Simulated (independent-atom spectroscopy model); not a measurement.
# ZrAs2: spectra and optical constants from atomic data

What would one expect for ZrAs2? Wanted: its X-ray refractive index, its thin-foil X-ray spectrum, its electron mean free paths and its core-loss edges.

Program: independent-atom spectroscopy model, version 2. Model: independent atoms, textbook formulas over atomic cross sections; no chemical shifts or fine structure; level and line energies, yields and scattering factors come from tables. All values are calculated, but those marked as tabulated.

**1. Composition and density**

- formula: ZrAs2
- density: 7.07 g/cm³ (from a deposited cell)
- molar mass: 241.07 g/mol
- atoms per volume: 53.0 per nm³

| element | atoms (%) | mass (%) |
| --- | --- | --- |
| Zr | 33.3 | 37.8 |
| As | 66.7 | 62.2 |

**2. X-ray refractive index**

Model: refractive index n = 1 - delta + i beta from Henke atomic scattering factors, independent atoms (rough under about 100 eV); 1/e length of the intensity, critical angle sqrt(2 delta) where beta is under 0.3 delta.

Given to the script:

```json
{
  "elements": ["Zr", "As"],
  "counts": [1, 2],
  "density": 7.07,
  "photon_energy": [91.84, 183.3, 1140.0, 1270.0, 1486.7, 1740.0, 3390.0, 5414.7, 5660.0, 6930.3, 17479.3]
}
```

Units: density in g/cm³, photon_energy in eV.

Values from the result record (blanks as "-"):

```text
{
  "status": "converged",
  "delta": [0.026193, 0.0095562, 0.0007138, 0.00050614, 0.0004315, 0.00035774, 0.00011116, 4.3874e-05, 4.0101e-05, 2.6543e-05, 4.1091e-06],
  "beta": [0.022276, 0.011186, 0.00013459, 9.279e-05, 0.00018713, 0.00012346, 2.0089e-05, 3.606e-06, 3.0592e-06, 1.4386e-06, 1.894e-07],
  "attenuation_length [um]": [0.048226, 0.04812, 0.64305, 0.83724, 0.35464, 0.4593, 1.4487, 5.0531, 5.6982, 9.896, 29.802],
  "critical_angle [deg]": ["-", "-", 2.1648, 1.8229, "-", "-", 0.85429, 0.53671, 0.51312, 0.41746, 0.16425],
  "electron_density [1/A^3]": 1.8722
}
```

The same by photon energy:

| energy (eV) | λ (nm) | δ | β | β/δ | 1/e length (μm) |
| --- | --- | --- | --- | --- | --- |
| 91.840 | 13.50 | 0.0262 | 0.0223 | 0.85 | 0.0482 |
| 183.30 | 6.764 | 0.00956 | 0.0112 | 1.2 | 0.0481 |
| 1140.0 | 1.088 | 7.14e-04 | 1.35e-04 | 0.19 | 0.643 |
| 1270.0 | 0.9763 | 5.06e-04 | 9.28e-05 | 0.18 | 0.837 |
| 1486.7 | 0.8340 | 4.31e-04 | 1.87e-04 | 0.43 | 0.355 |
| 1740.0 | 0.7126 | 3.58e-04 | 1.23e-04 | 0.35 | 0.459 |
| 3390.0 | 0.3657 | 1.11e-04 | 2.01e-05 | 0.18 | 1.45 |
| 5414.7 | 0.2290 | 4.39e-05 | 3.61e-06 | 0.082 | 5.05 |
| 5660.0 | 0.2191 | 4.01e-05 | 3.06e-06 | 0.076 | 5.70 |
| 6930.3 | 0.1789 | 2.65e-05 | 1.44e-06 | 0.054 | 9.90 |
| 17479 | 0.07093 | 4.11e-06 | 1.89e-07 | 0.046 | 29.8 |

**3. EDX spectrum in the electron microscope**

Model: thin-foil X-ray emission: photons = atoms x relativistic binary-encounter-Bethe cross section (averaged denominator) with Coster-Kronig feeding x tabulated yield and branching; no absorption or detector response; main K, L (from Ca) and M (from Gd) lines over 0.5 percent, close pairs merged.

Given to the script:

```json
{
  "elements": ["Zr", "As"],
  "counts": [1, 2],
  "density": 7.07,
  "beam_energy": 200.0,
  "range_end": 20
}
```

Units: density in g/cm³, beam_energy in keV, range_end in keV.

Values from the result record (blanks as "-"):

```text
{
  "status": "converged",
  "line_element": ["As", "As", "As", "As", "As", "Zr", "Zr", "Zr", "Zr", "Zr", "Zr", "Zr", "As", "As", "Zr", "Zr", "Zr", "Zr"],
  "line_name": ["Ll", "Ln", "La1+2", "Lb1", "Lb3+4", "Ll", "Ln", "La1+2", "Lb1", "Lb3+4", "Lb2+15", "Lg2+3", "Ka1+2", "Kb1+3", "Ka2", "Ka1", "Kb1+3", "Kb2"],
  "line_energy [keV]": [1.1196, 1.1551, 1.2819, 1.3174, 1.3839, 1.792, 1.8764, 2.0421, 2.1243, 2.1961, 2.2193, 2.5029, 10.532, 11.724, 15.691, 15.775, 17.662, 17.969],
  "line_intensity [% of strongest]": [4.6504, 1.7594, 100.0, 42.277, 5.8997, 2.0808, 0.72699, 53.67, 22.165, 3.53, 0.65144, 0.51373, 81.889, 11.983, 9.4622, 18.112, 4.5074, 0.64504]
}
```

Spectrum (EDX), without widths or background.

```
    As Lℓ 1.120      4.65 #
    As Lη 1.155      1.76 #
 As Lα1+2 1.282       100 ################################
   As Lβ1 1.317      42.3 ##############
 As Lβ3+4 1.384      5.90 ##
    Zr Lℓ 1.792      2.08 #
    Zr Lη 1.876     0.727 
 Zr Lα1+2 2.042      53.7 #################
   Zr Lβ1 2.124      22.2 #######
 Zr Lβ3+4 2.196      3.53 #
Zr Lβ2+15 2.219     0.651 
 Zr Lγ2+3 2.503     0.514 
 As Kα1+2 10.53      81.9 ##########################
 As Kβ1+3 11.72      12.0 ####
   Zr Kα2 15.69      9.46 ###
   Zr Kα1 15.78      18.1 ######
 Zr Kβ1+3 17.66      4.51 #
   Zr Kβ2 17.97     0.645
```
(% of the strongest)

**4. Inelastic and elastic paths**

Model: electron mean free paths: inelastic by TPP-2M with the stated gap parameter, elastic and transport from Dirac partial-wave cross sections of free atoms, attenuation length as the inelastic path times 1 - 0.738 albedo.

Given to the script:

```json
{
  "elements": ["Zr", "As"],
  "counts": [1, 2],
  "density": 7.07,
  "electron_energy": [1000.0, 1200.0, 1250.0, 1400.0, 3000.0, 3260.0, 5000.0, 10000.0],
  "valence_electrons": 14,
  "tpp_gap_parameter": 0.0
}
```

Units: density in g/cm³, electron_energy in eV, tpp_gap_parameter in eV.

Values from the result record (blanks as "-"):

```text
{
  "status": "converged",
  "inelastic [nm]": [1.9799, 2.274, 2.3464, 2.5607, 4.6895, 5.017, 7.1283, 12.743],
  "elastic [nm]": [0.85105, 0.94387, 0.966, 1.0302, 1.6209, 1.7088, 2.2424, 3.5891],
  "transport [nm]": [4.7494, 5.9904, 6.31, 7.2894, 20.805, 23.528, 44.307, 129.83],
  "albedo": [0.29423, 0.27516, 0.27106, 0.25997, 0.18394, 0.17576, 0.13859, 0.089378],
  "attenuation_length [nm]": [1.55, 1.8123, 1.877, 2.0694, 4.0529, 4.3662, 6.3992, 11.903],
  "plasmon_energy [eV]": 18.455
}
```

| energy (eV) | inelastic (nm) | elastic (nm) | transport (nm) | 3 × attenuation length (nm) |
| --- | --- | --- | --- | --- |
| 1000 | 1.98 | 0.851 | 4.75 | 4.65 |
| 1200 | 2.27 | 0.944 | 5.99 | 5.44 |
| 1250 | 2.35 | 0.966 | 6.31 | 5.63 |
| 1400 | 2.56 | 1.03 | 7.29 | 6.21 |
| 3000 | 4.69 | 1.62 | 20.8 | 12.2 |
| 3260 | 5.02 | 1.71 | 23.5 | 13.1 |
| 5000 | 7.13 | 2.24 | 44.3 | 19.2 |
| 10000 | 12.7 | 3.59 | 130 | 35.7 |

**5. Energy-loss signals**

Model: core-loss signal of a thin specimen = atoms x partial cross section (first Born, Dirac-Hartree-Slater continuum), each subshell from its own tabulated edge; single scattering, no white lines; K, p, d and f edges from 35 to 3200 eV, the lower partner alone where a pair is split widely.

Given to the script:

```json
{
  "elements": ["Zr", "As"],
  "counts": [1, 2],
  "density": 7.07,
  "beam_energy": 100,
  "collection_angle": 20,
  "window": 100
}
```

Units: density in g/cm³, beam_energy in keV, collection_angle in mrad, window in eV.

Values from the result record (blanks as "-"):

```text
{
  "status": "converged",
  "edge_element": ["As", "As", "Zr", "Zr", "As"],
  "edge_name": ["M45", "M23", "M45", "M23", "L3"],
  "edge_energy [eV]": [41.7, 141.2, 178.8, 329.8, 1323.6],
  "edge_cross_section [b]": [284490.0, 15825.0, 57759.0, 5955.7, 483.42],
  "edge_signal [% of strongest]": [100.0, 5.5626, 10.151, 1.0467, 0.16992]
}
```

Spectrum (EELS), without widths or background.

```
As M45 41.70       100 ################################
As M23 141.2      5.56 ###################
Zr M45 178.8      10.2 ######################
Zr M23 329.8      1.05 ###########
  As L3 1324     0.170 ###
```
(bars on a logarithmic scale, % of the strongest)

**6. Outcome**

```
                    quantity                value
            δ, β at 17479 eV   4.11e-06, 1.89e-07
      1/e length at 17479 eV              29.8 μm
        critical angle there               0.164°
    strongest thin-foil line  As Lα1+2, 1.282 keV
   inelastic path at 1000 eV              1.98 nm
    attenuation length there              1.55 nm
free-electron plasmon energy              18.5 eV
         strongest loss edge     As M45, 41.70 eV
```

What this shows: β rises between 1270 and 1487 eV, so an absorption edge lies between them. In the thin-foil spectrum the strongest is As Lα1+2 at 1.282 keV; As gives 68 % of the summed signal with 67 % of the atoms. As Kα1+2 follows closely at 82 %. At 1000 eV, 95 % of a signal at normal exit comes from the top 4.7 nm (three attenuation lengths). Above that the inelastic path grows about as energy to the power 0.81. With the gap parameter at zero the paths are too short if the compound is an insulator. In the loss spectrum the strongest is As M45 at 41.70 eV; As gives 90 % of the summed signal with 67 % of the atoms. These are estimates from free-atom data; close to edges a real sample differs.
